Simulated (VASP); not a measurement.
**TaSe2: equation of state with PBE**

Crystal: TaSe2.

```xyz
3
Lattice="1.7359 1.0022 6.7393 -1.7359 1.0022 6.7393 0.0000 -2.0044 6.7393" Properties=species:S:1:pos:R:3 pbc="T T T"
Ta    0.0000    0.0000   20.2165
Se    0.0000    0.0000   11.8107
Se    0.0000    0.0000   15.1409
```

Measurements of this composition are mostly on another form, of space group No. 194.

```
Program                : VASP 6.6.1
Task                   : equation of state
Functional             : PBE
Potentials or basis    : VASP PAW PBE potentials, release 64 (Ta_pv, Se)
Cutoff                 : 520 eV
k mesh                 : 9 × 9 × 9
Occupations            : fermi-dirac, width 0.05 eV
Spin                   : no spin polarisation
Further INCAR settings : ALGO = Normal; EDIFF = 1e-07; NBANDS = 18
```

The equilibrium volume is 23.67 Å³/atom and the bulk modulus at fixed shape and positions is 102 GPa. The pressure derivative of the bulk modulus is 4.3.

Energy against volume, from the lowest point:
| volume (Å³/atom) | energy (meV/atom) |
| --- | --- |
| 22.043 | 39.80 |
| 22.512 | 19.12 |
| 22.981 | 6.11 |
| 23.449 | 0.00 |
| 23.918 | 0.10 |
| 24.387 | 5.79 |
| 24.856 | 16.52 |

All runs of the series together: 35 min on 1 thread of Intel(R) Xeon(R) 6975P-C (Granite Rapids), on a shared host.

Caveat: the cell was scaled at fixed shape and fractional positions, which overstates the stiffness of a crystal with free parameters, most of all of layers and chains. The run has no spin-orbit coupling, so splittings on Ta are missing.
